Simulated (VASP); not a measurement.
**AgI in VASP 6.6.1, single-point calculation**

INCAR

```
IVDW = 21
NELM = 66
PREC = Accurate
ISMEAR = -1
EDIFF = 1E-7
LCHARG = .FALSE.
IBRION = -1
LWAVE = .FALSE.
ISIF = 2
NSW = 0
SIGMA = 0.02
ENCUT = 520
LREAL = .FALSE.
NBANDS = 16
GGA = PE
LASPH = .TRUE.
```

KPOINTS

```
KPOINTS created by Atomic Simulation Environment
0
Gamma
3 3 3
0 0 0
```

POSCAR

```
Ag I
 1.0000000000000000
     0.0000000000000000    3.2346722512000001    3.2346722512000001
     3.2346722512000001    0.0000000000000000    3.2346722512000001
     3.2346722512000001    3.2346722512000001    0.0000000000000000
 Ag  I
   1   1
Cartesian
  0.0000000000000000  0.0000000000000000  0.0000000000000000
  3.2346722511999997  3.2346722511999997  3.2346722511999997
```

The recommended PBE PAW datasets give the neutral cell 18 valence electrons.

Command

```
mpirun -np 1 vasp_std
```

OSZICAR

```
N       E                     dE             d eps       ncg     rms          rms(c)
DAV:   1     0.919217153079E+02    0.91922E+02   -0.73993E+03   128   0.929E+02
DAV:   2    -0.131004046150E+01   -0.93232E+02   -0.85140E+02   152   0.197E+02
DAV:   3    -0.445885830075E+01   -0.31488E+01   -0.31411E+01   152   0.377E+01
DAV:   4    -0.449741402874E+01   -0.38556E-01   -0.38554E-01   200   0.409E+00
DAV:   5    -0.449749912230E+01   -0.85094E-04   -0.85094E-04   152   0.181E-01    0.304E+00
DAV:   6    -0.438437613013E+01    0.11312E+00   -0.18996E-01   144   0.629E+00    0.249E+00
DAV:   7    -0.437854484841E+01    0.58313E-02   -0.54978E-02   144   0.150E+00    0.115E+00
DAV:   8    -0.437876355436E+01   -0.21871E-03   -0.55444E-03   160   0.628E-01    0.280E-01
DAV:   9    -0.437893362843E+01   -0.17007E-03   -0.72178E-04   128   0.311E-01    0.597E-02
DAV:  10    -0.437892462741E+01    0.90010E-05   -0.72011E-05   152   0.112E-01    0.263E-02
DAV:  11    -0.437894133080E+01   -0.16703E-04   -0.40727E-05   136   0.571E-02    0.160E-02
DAV:  12    -0.437893883813E+01    0.24927E-05   -0.69761E-06   136   0.279E-02    0.886E-03
DAV:  13    -0.437893888511E+01   -0.46980E-07   -0.57072E-07   176   0.493E-03
   1 F= -.47450535E+01 E0= -.47450535E+01  d E =-.124006E-11
```

From OUTCAR

```
k-points           NKPTS =      4   k-points in BZ     NKDIM =      4   number of bands    NBANDS=     16

   NELECT =      18.0000    total number of electrons

   dimension x,y,z NGX =    36 NGY =   36 NGZ =   36
   dimension x,y,z NGXF=    72 NGYF=   72 NGZF=   72

  energy-cutoff  :      520.00
  volume of cell :       67.69
      direct lattice vectors                 reciprocal lattice vectors
     0.000000000  3.234672251  3.234672251    -0.154575166  0.154575166  0.154575166
     3.234672251  0.000000000  3.234672251     0.154575166 -0.154575166  0.154575166
     3.234672251  3.234672251  0.000000000     0.154575166  0.154575166 -0.154575166

 k-points in reciprocal lattice and weights: KPOINTS created by Atomic Simulation Env
   0.00000000  0.00000000  0.00000000       0.037
   0.33333333  0.00000000  0.00000000       0.296
   0.33333333  0.33333333  0.00000000       0.222
  -0.33333333  0.33333333  0.00000000       0.444

 E-fermi :   3.2194

 k-point     1 :       0.0000    0.0000    0.0000
  band No.  band energies     occupation
      1      -9.0783      2.00000
      2       0.2146      2.00000
      3       0.2146      2.00000
      4       0.2481      2.00000
      5       0.2481      2.00000
      6       0.2481      2.00000
      7       1.9849      2.00000
      8       1.9849      2.00000
      9       1.9849      2.00000
     10       3.7764      0.00000
     11      11.1153      0.00000
     12      11.1153      0.00000
     13      11.1153      0.00000
     14      11.9747      0.00000
     15      11.9747      0.00000
     16      11.9747      0.00000

 k-point     2 :       0.3333    0.0000    0.0000
  band No.  band energies     occupation
      1      -8.8168      2.00000
      2      -0.5697      2.00000
      3      -0.2733      2.00000
      4      -0.2733      2.00000
      5       0.3451      2.00000
      6       0.3451      2.00000
      7       0.6956      2.00000
      8       2.6787      2.00000
      9       2.6787      2.00000
     10       6.2493      0.00000
     11       8.3861      0.00000
     12       9.0416      0.00000
     13       9.0416      0.00000
     14      12.1344      0.00000
     15      12.8919      0.00000
     16      12.8919      0.00000

 k-point     3 :       0.3333    0.3333    0.0000
  band No.  band energies     occupation
      1      -8.7689      2.00000
      2      -0.5009      2.00000
      3       0.1642      2.00000
      4       0.2702      2.00000
      5       0.3059      2.00000
      6       0.3059      2.00000
      7       1.1585      2.00000
      8       1.4707      2.00000
      9       1.4707      2.00000
     10       4.8144      0.00000
     11       9.1340      0.00000
     12       9.7376      0.00000
     13      11.3416      0.00000
     14      11.3416      0.00000
     15      14.4327      0.00000
     16      15.5143      0.00000

 ...

  Total      -1.35612    -1.35612    -1.35612    -0.00000    -0.00000     0.00000
  in kB     -32.09873   -32.09873   -32.09873    -0.00000    -0.00000     0.00000
  external pressure =      -32.10 kB  Pullay stress =        0.00 kB

 POSITION                                       TOTAL-FORCE (eV/Angst)
 -----------------------------------------------------------------------------------
      0.00000      0.00000      0.00000        -0.000000      0.000000      0.000000
      3.23467      3.23467      3.23467         0.000000     -0.000000     -0.000000
 -----------------------------------------------------------------------------------
    total drift:                                0.000000      0.000000      0.000000

  FREE ENERGIE OF THE ION-ELECTRON SYSTEM (eV)
  ---------------------------------------------------
  free  energy   TOTEN  =        -4.7450535084 eV

  energy  without entropy=       -4.7450535084  energy(sigma->0) =       -4.74505351
```

It converged. Results: gap between bands v and c on the k mesh 1.10 eV; least direct gap on the k mesh 1.79 eV; pressure -3.2 GPa. Band v is the last that the valence electrons fill when counted band by band, and c is the next.

On sound settings PBE gives a gap of 0.92 eV on its mesh and a pressure of -3.4 GPa for the intended cell.

The run took about 47 s on one core of a shared host (Intel Xeon Platinum 8488C) and held 0.2 GiB at most.
